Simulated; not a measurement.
## CaF2: equation of state with LDA

The system is CaF2.

```
CELL_PARAMETERS angstrom
3.74957 0.00000 0.00000
0.00000 3.74957 0.00000
0.00000 0.00000 3.02289
ATOMIC_POSITIONS crystal
Ca 0.00000 0.00000 0.50000
F 0.50000 0.00000 0.00000
F 0.00000 0.50000 0.00000
```

The cell comes from a database or a generator and needn't be the stable form of this composition.

| Property | Result |
| --- | --- |
| Program | unnamed code |
| Task | equation of state |
| Functional | LDA |
| Potentials or basis | built-in PAW |
| Cutoff | 420 eV |
| Density cutoff | 1680 eV |
| k mesh | 7 × 7 × 9 |
| Occupations | fermi-dirac, width 0.05 eV |
| Spin | no spin polarisation |

```yaml
Equilibrium_volume: "12.77 Å³/atom (rough: see the caveat)"
Bulk_modulus_at_fixed_shape_and_positions: 101 GPa (rough)
```

Energy against volume, from the lowest point:
| volume (Å³/atom) | energy (meV/atom) |
| --- | --- |
| 13.317 | 0.00 |
| 13.600 | 8.21 |
| 13.883 | 19.13 |
| 14.167 | 32.45 |
| 14.450 | 47.77 |
| 14.733 | 65.00 |
| 15.017 | 83.78 |

All runs of the series together: 9.8 s on 2 threads of Arm Neoverse V1, on a shared host.

Caveat: the minimum lies near or beyond the end of the volumes run; the cell was scaled at fixed shape and fractional positions, which overstates the stiffness of a crystal with free parameters, most of all of layers and chains.
